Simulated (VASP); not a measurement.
# MnO (P6_3mc) in VASP: notebook

The runs below take MnO through single point, with PBEsol.

Everything below comes from runs of VASP 6.6.1. Logs are shortened: lines on timing, memory, paths and dates and some standing lists are left out, and cuts for length are marked.

## 1. The crystal as given

The structure is hexagonal, space group P6_3mc (No. 186). Conventional cell: a = 3.372 Å, b = 3.372 Å, c = 5.386 Å, α = 90.00°, β = 90.00°, γ = 120.00°. Around Mn (site symmetry 3m) lie 4 O at 1.96 to 2.08 Å. O (site symmetry 3m) is surrounded by 4 Mn at 1.96 to 2.08 Å.

Measurements of this composition are mostly on another form, of space group No. 225.

## 2. Single point, PBEsol, collinear spin, ferromagnetic start

The input, INCAR:

```
SYSTEM = MnO
PREC = Accurate ; ENCUT = 250
EDIFF = 1E-6 ; ISMEAR = 0
SIGMA = 0.05 ; LREAL = .FALSE.
LASPH = .TRUE. ; NELM = 100
ALGO = Normal ; ISIF = 2
LWAVE = .FALSE. ; LCHARG = .FALSE.
ISPIN = 2 ; MAGMOM = 4 4 0 0
LORBIT = 11 ; LMAXMIX = 4
GGA = PS ; NBANDS = 31
ADDGRID = .FALSE.
```

The input, KPOINTS:

```
Automatic mesh
0
G
  6 6 3
  0 0 0
```

The input, POSCAR:

```
MnO
1.0
    3.3717000000      0.0000000000      0.0000000000
   -1.6858500000      2.9199778539      0.0000000000
    0.0000000000      0.0000000000      5.3855000000
Mn O
2 2
Direct
    0.6666666667      0.3333333333      0.5109600000
    0.3333333333      0.6666666667      0.0109600000
    0.6666666667      0.3333333333      0.8754700000
    0.3333333333      0.6666666667      0.3754700000
```

Potentials or basis: VASP PAW PBE potentials, release 64 (Mn_pv, O).

Run with:

```console
> cat potpaw_PBE.64/Mn_pv/POTCAR potpaw_PBE.64/O/POTCAR > POTCAR
> mpirun -np 1 vasp_std > vasp.out
```

OUTCAR:

```text
SYSTEM = MnO
   PREC = Accurate
   ENCUT = 250
   EDIFF = 1E-6
   ISMEAR = 0
   LREAL = .FALSE.
   LASPH = .TRUE.
   NELM = 100
   ISIF = 2
   ISPIN = 2
   LORBIT = 11
   GGA = PS

 Found     14 irreducible k-points:

 Following reciprocal coordinates:
            Coordinates               Weight
  0.000000  0.000000  0.000000      1.000000
  0.166667  0.000000  0.000000      6.000000
  0.333333  0.000000  0.000000      6.000000
  0.500000  0.000000  0.000000      3.000000
  0.166667  0.166667  0.000000      6.000000
  0.333333  0.166667  0.000000     12.000000
   k-points           NKPTS =     14   k-points in BZ     NKDIM =     14   number of bands    NBANDS=     31
   number of dos      NEDOS =    301   number of ions     NIONS =      4
   total plane-waves  NPLWV =   9072
   dimension x,y,z NGX =    18 NGY =   18 NGZ =   28
   dimension x,y,z NGXF=    36 NGYF=   36 NGZF=   56
   ions per type =               2   2
   NGX,Y,Z   is equivalent  to a cutoff of   8.88,  8.88,  8.64 a.u.
   NGXF,Y,Z  is equivalent  to a cutoff of  17.75, 17.75, 17.29 a.u.
 SYSTEM =  MnO
   PREC   = accura    normal or accurate (medium, high low for compatibility)
   ISTART =      0    job   : 0-new  1-cont  2-samecut
   ICHARG =      2    charge: 1-file 2-atom 10-const
   ISPIN  =      2    spin polarized calculation?
   LNONCOLLINEAR =      F non collinear calculations
   LSORBIT =      F    spin-orbit coupling
   LASPH  =      T    aspherical Exc in radial PAW
   ENCUT  =  250.0 eV  18.37 Ry    4.29 a.u.   4.35  4.35  6.94*2*pi/ulx,y,z
   NELM   =    100;   NELMIN=  2; NELMDL= -5     # of ELM steps
   EDIFF  = 0.1E-05   stopping-criterion for ELM
   LREAL  =      F    real-space projection
   EDIFFG = 0.1E-04   stopping-criterion for IOM
   NSW    =      0    number of steps for IOM
   IBRION =     -1    ionic relax: 0-MD 1-quasi-New 2-CG
   NFREE  =      0    steps in history (QN), initial steepest desc. (CG)
   ISIF   =      2    stress and relaxation
   ISYM   =      2    0-nonsym 1-usesym 2-fastsym
   POTIM  = 0.5000    time-step for ionic-motion
   TEBEG  =    0.0;   TEEND  =   0.0 temperature during run
   PSTRESS=    0.0 pullay stress
   NELECT =      38.0000    total number of electrons
   NUPDOWN=      -1.0000    fix difference up-down
   EMIN   =  10.00;   EMAX   =-10.00  energy-range for DOS
   EFERMI =   0.00;   METHOD = LEGACY
   ISMEAR =     0;   SIGMA  =   0.05  broadening in eV -4-tet -1-fermi 0-gaus
   EFERMI_NEDOS =   21; number of points for ismear=-14 and -15
   IALGO  =     38    algorithm
   IMIX   =      4    mixing-type and parameters
     AMIX     =   0.40;   BMIX     =  1.00
     AMIX_MAG =   1.60;   BMIX_MAG =  1.00
  volume/ion in A,a.u.               =      13.26        89.45
  Fermi-wavevector in a.u.,A,eV,Ry     =   1.465046  2.768535 29.202988  2.146359
  Thomas-Fermi vector in A             =   2.580949
   LORBIT       =     11    0 simple, 1 ext, 2 COOP (PROOUT), +10 PAW based schemes
   GGA     = PS    functional components
   LHFCALC =     F    Hartree Fock is set to
   AEXX    =    0.0000 exact exchange contribution
   IVDW    =     0    specifies the selected vdW correction
   LEPSILON=     F    determine dielectric tensor
   LRPA    =     F    only Hartree local field effects (RPA)
 spin polarized calculation
 Gauss-broadening in eV      SIGMA  =   0.05
  energy-cutoff  :      250.00
  volume of cell :       53.02
 maximum number of plane-waves:       494
 NGX is ok and might be reduce to    18
   NGX =  9   NGY =  9   NGZ = 13

 number of electron      37.9999837 magnetization      10.2110404

 number of electron      37.9999838 magnetization       9.9810496

 Free energy of the ion-electron system (eV)
  ---------------------------------------------------
  ext. energy  EPLUGINS =         0.00000000
  ---------------------------------------------------
  free energy    TOTEN  =       -34.79010459 eV

  energy without entropy =      -34.78978108  energy(sigma->0) =      -34.78994283

 E-fermi :   5.7571     XC(G=0): -10.8152

 val. band max:        5.6361501920   @ k =   0.1667   0.0000   0.0000
 cond. band min:       5.7603337948   @ k =   0.0000   0.0000   0.0000
 fundamental gap:      0.1241836029
 Fermi energy:         5.7570514850

 spin component 1

 k-point     1 :       0.0000    0.0000    0.0000
  band No.  band energies     occupation
      1     -44.7519      1.00000
      2     -44.7519      1.00000
      3     -44.7443      1.00000
      4     -44.7406      1.00000
      5     -44.7406      1.00000
      6     -44.7058      1.00000
[... 23 lines left out ...]
     30      17.8429      0.00000
     31      18.2994      0.00000

 k-point     2 :       0.1667    0.0000    0.0000
  band No.  band energies     occupation
      1     -44.7682      1.00000
      2     -44.7629      1.00000
      3     -44.7527      1.00000
      4     -44.7511      1.00000
      5     -44.7477      1.00000
      6     -44.7140      1.00000
[... 23 lines left out ...]
     30      17.0445      0.00000
     31      18.1825      0.00000

 k-point     3 :       0.3333    0.0000    0.0000
  band No.  band energies     occupation
      1     -44.7806      1.00000
      2     -44.7755      1.00000
      3     -44.7675      1.00000
      4     -44.7623      1.00000
      5     -44.7528      1.00000
      6     -44.7269      1.00000
[... 23 lines left out ...]
     30      15.8035      0.00000
     31      17.1650      0.00000

 k-point     4 :       0.5000    0.0000    0.0000
  band No.  band energies     occupation
      1     -44.7935      1.00000
      2     -44.7755      1.00000
      3     -44.7612      1.00000
      4     -44.7600      1.00000
      5     -44.7421      1.00000
      6     -44.7388      1.00000
[... 23 lines left out ...]
     30      15.3474      0.00000
     31      17.0275      0.00000

 k-point     5 :       0.1667    0.1667    0.0000
  band No.  band energies     occupation
      1     -44.7751      1.00000
      2     -44.7727      1.00000
      3     -44.7635      1.00000
      4     -44.7566      1.00000
      5     -44.7534      1.00000
      6     -44.7263      1.00000
[... 23 lines left out ...]
     30      16.6564      0.00000
     31      16.9267      0.00000

 k-point     6 :       0.3333    0.1667    0.0000
  band No.  band energies     occupation
      1     -44.7877      1.00000
      2     -44.7764      1.00000
      3     -44.7698      1.00000
      4     -44.7573      1.00000
      5     -44.7424      1.00000
      6     -44.7265      1.00000
[... 23 lines left out ...]
     30      15.3031      0.00000
     31      16.1867      0.00000

 [... further k-points ...]

 spin component 2

 k-point     1 :       0.0000    0.0000    0.0000
  band No.  band energies     occupation
      1     -40.0982      1.00000
      2     -40.0747      1.00000
      3     -40.0747      1.00000
      4     -40.0658      1.00000
      5     -40.0658      1.00000
      6     -40.0464      1.00000
[... 23 lines left out ...]
     30      18.9618      0.00000
     31      19.8590      0.00000

 k-point     2 :       0.1667    0.0000    0.0000
  band No.  band energies     occupation
      1     -40.1058      1.00000
      2     -40.0927      1.00000
      3     -40.0869      1.00000
      4     -40.0747      1.00000
      5     -40.0733      1.00000
      6     -40.0544      1.00000
[... 23 lines left out ...]
     30      18.6296      0.00000
     31      20.0344      0.00000

 k-point     3 :       0.3333    0.0000    0.0000
  band No.  band energies     occupation
      1     -40.1123      1.00000
      2     -40.1049      1.00000
      3     -40.0988      1.00000
      4     -40.0918      1.00000
      5     -40.0868      1.00000
      6     -40.0683      1.00000
[... 23 lines left out ...]
     30      17.7170      0.00000
     31      18.7278      0.00000

 k-point     4 :       0.5000    0.0000    0.0000
  band No.  band energies     occupation
      1     -40.1254      1.00000
      2     -40.1067      1.00000
      3     -40.0889      1.00000
      4     -40.0879      1.00000
      5     -40.0836      1.00000
      6     -40.0805      1.00000
[... 23 lines left out ...]
     30      17.0098      0.00000
     31      18.8536      0.00000

 k-point     5 :       0.1667    0.1667    0.0000
  band No.  band energies     occupation
      1     -40.1084      1.00000
      2     -40.0982      1.00000
      3     -40.0982      1.00000
      4     -40.0911      1.00000
      5     -40.0803      1.00000
      6     -40.0670      1.00000
[... 23 lines left out ...]
     30      18.5855      0.00000
     31      18.8262      0.00000

 k-point     6 :       0.3333    0.1667    0.0000
  band No.  band energies     occupation
      1     -40.1184      1.00000
      2     -40.1069      1.00000
      3     -40.0967      1.00000
      4     -40.0888      1.00000
      5     -40.0826      1.00000
      6     -40.0695      1.00000
[... 23 lines left out ...]
     30      17.1617      0.00000
     31      18.0593      0.00000

 [... further k-points ...]

------------------------ aborting loop because EDIFF is reached ----------------------------------------

  FORCE on cell =-STRESS in cart. coord.  units (eV):
  Direction    XX          YY          ZZ          XY          YZ          ZX
  --------------------------------------------------------------------------------------
  -------------------------------------------------------------------------------------
  Total      -25.0041724    -25.0041724    -21.9010470      0.0000000      0.0000000      0.0000000
  in kB     -755.5592963   -755.5592963   -661.7911365      0.0000000      0.0000000      0.0000000
  external PRESSURE =    -724.3032430 kB  Pullay stress =       0.0000000 kB

 VOLUME and BASIS-vectors are now :
 -----------------------------------------------------------------------------
  energy-cutoff  :      250.00
  volume of cell :       53.02
      direct lattice vectors                 reciprocal lattice vectors
     3.371700000  0.000000000  0.000000000     0.296586292  0.171234175  0.000000000
    -1.685850000  2.919977854  0.000000000     0.000000000  0.342468351  0.000000000
     0.000000000  0.000000000  5.385500000     0.000000000  0.000000000  0.185683781

 POSITION                                       TOTAL-FORCE (eV/Angst)
 -----------------------------------------------------------------------------------
      1.68585      0.97333      2.75178         0.000000      0.000000     -0.655539
     -0.00000      1.94665      0.05903        -0.000000      0.000000     -0.655539
      1.68585      0.97333      4.71484         0.000000      0.000000      0.655539
     -0.00000      1.94665      2.02209        -0.000000      0.000000      0.655539
 -----------------------------------------------------------------------------------
    total drift:                                0.000001      0.000002     -0.004461

  FREE ENERGIE OF THE ION-ELECTRON SYSTEM (eV)
  ---------------------------------------------------
  free  energy   TOTEN  =       -34.7901045879 eV

  energy  without entropy=      -34.7897810799  energy(sigma->0) =      -34.78994283

 total charge

# of ion       s       p       d       tot
------------------------------------------
    1        0.246   6.256   4.967  11.469
    2        0.246   6.256   4.967  11.469
    3        1.738   3.559   0.000   5.297
    4        1.738   3.559   0.000   5.297
--------------------------------------------------
tot          3.968  19.630   9.934  33.533

 magnetization (x)

# of ion       s       p       d       tot
------------------------------------------
    1        0.038   0.066   4.318   4.422
    2        0.038   0.066   4.318   4.422
    3        0.019   0.174   0.000   0.193
    4        0.019   0.174   0.000   0.193
--------------------------------------------------
tot          0.115   0.480   8.635   9.230
```

It took 11 s on 1 thread of AMD EPYC 9R45 (Zen 5), shared host; peak memory 0.1 GiB.

The run converged, but a check on its numbers failed (symmetry, net force, bounds or a known fault of this set-up), so they aren't taken as properties of the crystal.

Caveat: the k mesh is coarse (spacing up to 0.39 Å⁻¹), so the values aren't converged; the cutoff lies under the usual one of these potentials, so the numbers hold a large basis-set error; the pressure on the cell as given is tens of GPa; the PAW data sets were made with another functional, which shifts forces and pressure a little; semilocal functionals often make such compounds metallic where correlation or magnetic order opens a gap, which also shifts bond lengths; only a ferromagnetic start was run, and an antiferromagnetic order may lie lower in energy.

## 3. Single point, PBEsol, collinear spin, ferromagnetic start

Changes to INCAR since step 2:

```diff
@@ -1,3 +1,3 @@
 SYSTEM = MnO
-PREC = Accurate ; ENCUT = 250
+PREC = Accurate ; ENCUT = 450
 EDIFF = 1E-6 ; ISMEAR = 0
```

The input, KPOINTS:

```
Automatic mesh
0
G
  4 4 3
  0 0 0
```

POSCAR is that of step 2.

Potentials or basis: VASP PAW PBE potentials, release 64 (Mn_pv, O).

Run with:

```console
> cat potpaw_PBE.64/Mn_pv/POTCAR potpaw_PBE.64/O/POTCAR > POTCAR
> mpirun -np 1 vasp_std > vasp.out
```

Wall time 14 s (1 thread of AMD EPYC 9R45 (Zen 5), shared host); peak memory 0.14 GiB.

The run converged, but some of its settings lie outside the range that counts as converged, so its numbers aren't taken as properties of the crystal.

What came out:

```
Free energy                                           : -34.2614 eV
Largest force                                         : 0.622 eV/Å
Band gap on the k mesh                                : none (metal or under the smearing width)
Net moment                                            : 9.96 μB per cell
Site moments                                          : Mn +4.40; O +0.20 μB
Valence electrons inside the program's atomic spheres : Mn 11.43; O 5.01
```

Caveat: the k mesh is coarse (spacing up to 0.54 Å⁻¹), so the values aren't converged; the cutoff is under 1.25 times the usual one of these potentials, so pressure, stress and relaxed cells hold a basis-set (Pulay) error; the PAW data sets were made with another functional, which shifts forces and pressure a little; semilocal functionals often make such compounds metallic where correlation or magnetic order opens a gap, which also shifts bond lengths; only a ferromagnetic start was run, and an antiferromagnetic order may lie lower in energy.

[end of part 1 of 2]
